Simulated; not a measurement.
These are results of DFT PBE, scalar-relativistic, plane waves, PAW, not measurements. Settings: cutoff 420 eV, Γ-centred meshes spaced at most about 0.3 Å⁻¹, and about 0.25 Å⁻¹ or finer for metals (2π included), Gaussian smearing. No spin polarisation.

Temperature and zero-point effects are left out.

Task: Which of these relaxed structures of MoP2 is the lowest in energy?
A.

```cif
data_structure
_symmetry_space_group_name_H-M 'I4/mcm'
_symmetry_Int_Tables_number 140
_cell_length_a 5.5293
_cell_length_b 5.5293
_cell_length_c 5.7354
_cell_angle_alpha 90.000
_cell_angle_beta 90.000
_cell_angle_gamma 90.000
_cell_volume 175.35
loop_
_atom_site_label
_atom_site_type_symbol
_atom_site_symmetry_multiplicity
_atom_site_Wyckoff_symbol
_atom_site_fract_x
_atom_site_fract_y
_atom_site_fract_z
_atom_site_occupancy
Mo1 Mo 4 a 0.00000 0.00000 0.25000 1
P1 P 8 h 0.14292 0.35708 0.50000 1
```

B.

```cif
data_structure
_symmetry_space_group_name_H-M 'Fm-3m'
_symmetry_Int_Tables_number 225
_cell_length_a 5.8411
_cell_length_b 5.8411
_cell_length_c 5.8411
_cell_angle_alpha 90.000
_cell_angle_beta 90.000
_cell_angle_gamma 90.000
_cell_volume 199.29
loop_
_atom_site_label
_atom_site_type_symbol
_atom_site_symmetry_multiplicity
_atom_site_Wyckoff_symbol
_atom_site_fract_x
_atom_site_fract_y
_atom_site_fract_z
_atom_site_occupancy
Mo1 Mo 4 a 0.00000 0.00000 0.00000 1
P1 P 8 c 0.25000 0.75000 0.75000 1
```

C.

```cif
data_structure
_symmetry_space_group_name_H-M 'P-62m'
_symmetry_Int_Tables_number 189
_cell_length_a 6.8748
_cell_length_b 6.8748
_cell_length_c 3.1295
_cell_angle_alpha 90.000
_cell_angle_beta 90.000
_cell_angle_gamma 120.000
_cell_volume 128.09
loop_
_atom_site_label
_atom_site_type_symbol
_atom_site_symmetry_multiplicity
_atom_site_Wyckoff_symbol
_atom_site_fract_x
_atom_site_fract_y
_atom_site_fract_z
_atom_site_occupancy
Mo1 Mo 2 c 0.33333 0.66667 0.00000 1
Mo2 Mo 1 b 0.00000 0.00000 0.50000 1
P1 P 3 f 0.27965 0.00000 0.00000 1
P2 P 3 g 0.62268 0.00000 0.50000 1
```

Result: A. The next of these, C, lies 22 meV/atom higher. Forms: A I4/mcm; C Fe2P type, P-62m; B fluorite type, Fm-3m. Counting P atoms around Mo (those within 1.25 times the shortest such distance or 1.15 times the sum of covalent radii): A has Mo 8; C has Mo 9; B has Mo 8. A holds P–P pairs (shortest 2.24 Å) (bonds between like non-metal atoms; other contacts aren't counted). All come from invented guesses. The lowest form computed isn't among them: it has space group Cmc2_1 (No. 36), 14.8 Å³/atom, is reached from a Materials Project cell and lies 244 meV/atom below the best shown.

The k mesh leaves some 4 meV/atom of noise in the energy of each metallic cell. Cells relaxed within their symmetry can be saddle points. Some types were kept out of the candidates beforehand, so the set may lack a known form.
